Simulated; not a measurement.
# Na3SbO4: reading a single point

```
CELL_PARAMETERS angstrom
5.82277 0.00000 0.00000
0.00000 6.62661 0.00000
-1.80828 0.00000 5.13487
ATOMIC_POSITIONS crystal
O 0.23200 0.34200 0.47100
O 0.76800 0.34200 0.02900
O 0.76800 0.65800 0.52900
O 0.23200 0.65800 0.97100
Na 0.50000 0.39400 0.25000
Na 0.50000 0.60600 0.75000
Sb 0.00000 0.13600 0.25000
Sb 0.00000 0.86400 0.75000
O 0.20300 0.10300 0.00000
O 0.79700 0.10300 0.50000
O 0.79700 0.89700 0.00000
O 0.20300 0.89700 0.50000
Na 0.50000 0.87400 0.25000
Na 0.50000 0.12600 0.75000
Na 0.00000 0.61900 0.25000
Na 0.00000 0.38100 0.75000
```

The numbers come from plane-wave PAW DFT: PBE, no spin polarisation, 420 eV, 5×4×5 Γ-centred k points, fermi-dirac occupations (width 0.1 eV). Nothing was relaxed.

- Band edges: Within 0.7 eV of the edges, the states project mainly on O p (97 %) below the gap and on O p (42 %), Na s (21 %) and Sb s (20 %) above it.
- Forces: The largest is on O1 (and as large on other atoms): 1.07 eV/Å, components (-0.39, -0.75, -0.66). It makes 7° with the line to a nearest neighbour, Sb7 at 2.01 Å, pointing towards it.
- Electronic structure: The gap on the k mesh is 1.98 eV; the mesh may miss the band edges, so the true gap of this level can be smaller.
- Stress: The pressure is -0.7 GPa (compression positive), so with the atoms held at these fractions the cell would first shrink; the forces are large, so a full relaxation may end otherwise. The principal stresses -1.9, -1.8, 1.5 GPa differ, so its shape would change too.
- Contacts: O–Sb at 2.01 Å: least valence density 0.79 e/Å³ and ELF 0.34 there. O–Na at 2.28 Å: least valence density 0.17 e/Å³ and ELF 0.04 there, a closed-shell (ionic or weak) contact. These are pseudo-fields; inside the PAW spheres they differ from the all-electron ones.

Origin: a database entry at a rescaled volume. 

Time and hardware: the run behind this (16 atoms in its input) took 34 s on one thread (processor not recorded). The program was a development build.
